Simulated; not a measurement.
# E(q) of GdTl (Pm-3m)

The source of the geometry is a structure from the Materials Project; atoms and cell stay fixed.

The runs share PBE, 8×8×8 k mesh, Fermi–Dirac smearing of 0.08 eV. PAW means the program on its default frozen-core files; LAPW is all-electron LAPW. Site moments are integrated in spheres about the atoms, whose radii differ between the methods.

The first input and its command:

```yaml
crystal:
  lattice:
    - [3.81356485, 0.0, 0.0]
    - [0.0, 3.81356485, 0.0]
    - [0.0, 0.0, 3.81356485]
  atoms:
    - { symbol: Gd, position: [0.0, 0.0, 0.0], spin: 7.1, spin_axis: [1.0, 0.0, 0.0] }
    - { symbol: Tl, position: [0.5, 0.5, 0.5] }
magnetization:
  noncollinear: true
  spin_spiral: { q: [0.0, 0.0, 0.0] }
kpoints:
  mp_grid: { grid: [8, 8, 8] }
scf:
  occupations: { method: fermi_dirac, width: 0.08 }
hamiltonian:
  xc: pbe
  pseudopotentials: { kind: paw }
output:
  eigenvalues: false
```

Command: `dft run input.yaml --threads 2 --pin off --max-ram 5120MiB --backend cpu --events-out ev --progress --plain --runs-dir out`

The input for «spiral at 0.5 of the way from Γ to R» by LAPW differs from it in these lines, output keys apart:

```diff
-  spin_spiral: { q: [0.0, 0.0, 0.0] }
+  spin_spiral: { q: [0.25, 0.25, 0.25] }
-  pseudopotentials: { kind: paw }
+  pseudopotentials: { kind: all_electron, lapw: { basis_error: 0.001 } }
```

Flat spirals without spin–orbit coupling: moments start in the xy plane and turn about z by q·R from cell to cell, and their directions inside a cell are free. q runs from Γ to R = (0.500, 0.500, 0.500) in reciprocal cell vectors. Energies count from each method's run at q = 0. Each q is a vector of the k mesh, and the mesh is shifted by q/2 where needed, so that both spin components are sampled on the same points as at q = 0. In the program a GGA is taken by the program's default for non-collinear spins.

Where along the line is the energy lowest?

q = 0 is the lowest point of the line, so the state at q = 0 is stable against these spirals.
```tsv
fraction of Γ–R	|q| (1/Å)	ΔF PAW (meV/cell)	ΔF LAPW (meV/cell)	largest moment, PAW (μB)
0.000	0.000	0.0	0.0	7.07
0.250	0.357	+5.4	–	7.10
0.500	0.713	+26.1	+26.1	7.07
0.750	1.070	+46.0	–	7.00
1.000	1.427	+51.1	+50.7	6.98
```

A further pair of PAW runs: spiral at 0.5 of the way from Γ to R, locally collinear functional, against the same at q = 0. What is the energy difference?

+29.7 meV/cell, with a largest moment of 7.05 μB.

Without U a semilocal functional puts the f levels too near the Fermi level, which can change moments and the order of magnetic states; site and cell moments are spin moments. Spin–orbit coupling is left out although heavy atoms are present. In at least one run the program's final test of stability wasn't made or came to no verdict. With open f shells a run can end in a state that isn't the lowest. The magnetic state is the one that this cell and start allow. It needn't be the compound's measured order, which may need a larger cell or be absent.

Run times: 10 timed runs behind this (inputs of 2 atoms) needed 27 s to 6 min of wall time each (median 62 s), on 2 threads of Arm Neoverse V1. The hosts were shared with other jobs. The program was a development build.
